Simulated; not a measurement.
## Nb2N: the effect of strain

Crystal: Nb2N.

```
CELL_PARAMETERS angstrom
3.15742 -0.06315 0.00000
-1.63340 2.76598 0.00000
0.00000 0.00000 4.85669
ATOMIC_POSITIONS crystal
Nb 0.33333 0.66667 0.74758
Nb 0.66667 0.33333 0.25242
N 0.00000 0.00000 0.50000
```

The cell comes from a database or a generator and needn't be the stable form of this composition.

The cell isn't the ideal one: strained by -4 %.

Alike in all runs:

```yaml
Program: an electronic-structure code
Task: single point
Functional: PBE
Potentials_or_basis: built-in PAW
Cutoff: "420 eV (not typed: the program's choice for these potentials)"
k_mesh: 10 × 10 × 6
Occupations: fermi-dirac, width 0.05 eV
Spin: no spin polarisation
```

| strain | pressure (GPa) | largest force (eV/Å) |
| --- | --- | --- |
| -0.04 | ? | ? |
| -0.02 | -3.3 | 0.23 |
| -0.01 | -3.3 | 0.23 |

Problem. What does the run with strain -0.04 give?

Solution. Pressure -3.0 GPa; largest force 0.20 eV/Å.

Run times: 3 timed runs behind this (PBE single point; inputs of 3 atoms) took 4.1 s of wall time each, on 2 threads of Arm Neoverse V2. The hosts were shared, so the times are rough. The program was a development build.
